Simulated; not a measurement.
# Choice of functional: Sb

```
Sb
1.0
     3.36900    0.00000    0.00000
    -1.68450    2.91764    0.00000
     0.00000    0.00000    5.33000
Sb
2
Cartesian
  0.0000 1.9451 1.3325
  1.6845 0.9725 3.9975
```

Atoms are numbered in the order listed.

Conventional cell: a = 3.369 Å, b = 3.369 Å, c = 5.330 Å, α = 90.00°, β = 90.00°, γ = 120.00°. Around Sb (atom 1) lie 12 Sb at 3.30 to 3.37 Å.

The cell is COD entry 1539203, as deposited and not checked against the literature; nothing was relaxed.

Spin–orbit coupling is left out, though it moves levels of the heavy atoms by tenths of an eV or more.

One fixed cell is solved with several functionals by LAPW (all electrons), scalar-relativistically. A positive pressure means that the functional wants a larger cell.

The runs use a Γ-centred 12×12×7 k mesh, Fermi–Dirac smearing of 0.05 eV, basis error target 0.5 meV/atom, no spin polarisation.

(1) One of the runs gave P (GPa) = 3.03, lowest level at Γ above −25 eV, from the valence-band top or, without a gap, the Fermi level (eV) = -13.18. Which setting was it?
A. r²SCAN
B. PBE
C. LDA
D. PBEsol

## Answers

(1) B. The full set:
| setting | P (GPa) | lowest level at Γ above −25 eV, from the valence-band top or, without a gap, the Fermi level (eV) |
| --- | --- | --- |
| PBE | 3.03 | -13.18 |
| LDA | -1.35 | -13.21 |
| PBEsol | -0.14 | -13.19 |
| r²SCAN | 2.30 | -13.83 |

Timing: 4 timed runs behind this (inputs of 2 atoms) took 10 to 31 s of wall time each, on one thread of AMD EPYC 7R13 (Zen 3) or Intel Xeon 6975P-C (Granite Rapids). Launch command: `dft run input.yaml --threads 1 --pin off --max-ram 2048MiB --backend cpu --events-out ev --progress --plain --runs-dir out`. The hosts were shared, so the times are rough. The program was a development build.
